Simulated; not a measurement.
LDA, PBE, PBEsol and r²SCAN on TiAu

```xyz
2
Lattice="3.2789 0.0000 0.0000 0.0000 3.2789 0.0000 0.0000 0.0000 3.2789" Properties=species:S:1:pos:R:3 pbc="T T T"
Ti    1.6395    1.6395    1.6395
Au    0.0000    0.0000    0.0000
```

Atom numbers follow the list: Ti1, Au2.

The conventional cell has a = 3.279 Å, b = 3.279 Å, c = 3.279 Å, α = 90.00°, β = 90.00°, γ = 90.00°. Around Ti (atom 1) lie 8 Au at 2.84 Å. Au (atom 2) has 8 Ti at 2.84 Å as nearest neighbours.

The cell is the one relaxed in the Materials Project (mp-11259), not relaxed further here; entries there can be hypothetical.

Other magnetic orders may lie lower; this is the state that the run reached.

Spin–orbit coupling is left out, though it moves levels of the heavy atoms by tenths of an eV or more.

One fixed cell is solved with several functionals by all-electron LAPW, scalar-relativistically. A positive pressure means that the functional wants a larger cell.

Numerical set-up: a Γ-centred 10×10×10 k mesh, Fermi–Dirac smearing of 0.03 eV, basis error target 0.5 meV/atom, spin-polarised from start moments Ti1 1 μB.

Order the settings by the pressure that they give at this fixed cell, lowest first.
A. PBE
B. r²SCAN
C. PBEsol
D. LDA

D (-11.76 GPa), C (-6.60 GPa), B (-2.57 GPa), A (-0.48 GPa).

| setting | P (GPa) | spin moment on Ti1 (μB) | lowest spin-up level at Γ above −25 eV, from the valence-band top or, without a gap, the Fermi level (eV) |
| --- | --- | --- | --- |
| PBEsol | -6.60 | 0.78 | -8.65 |
| LDA | -11.76 | 0.26 | -8.54 |
| r²SCAN | -2.57 | 1.02 | -9.15 |
| PBE | -0.48 | 0.83 | -8.64 |

Timing: 4 timed runs behind this (inputs of 2 atoms) took 52 s to 1.8 min of wall time each, on one thread of Arm Neoverse V1 (where recorded). Some hosts were shared, and the program was a development build.
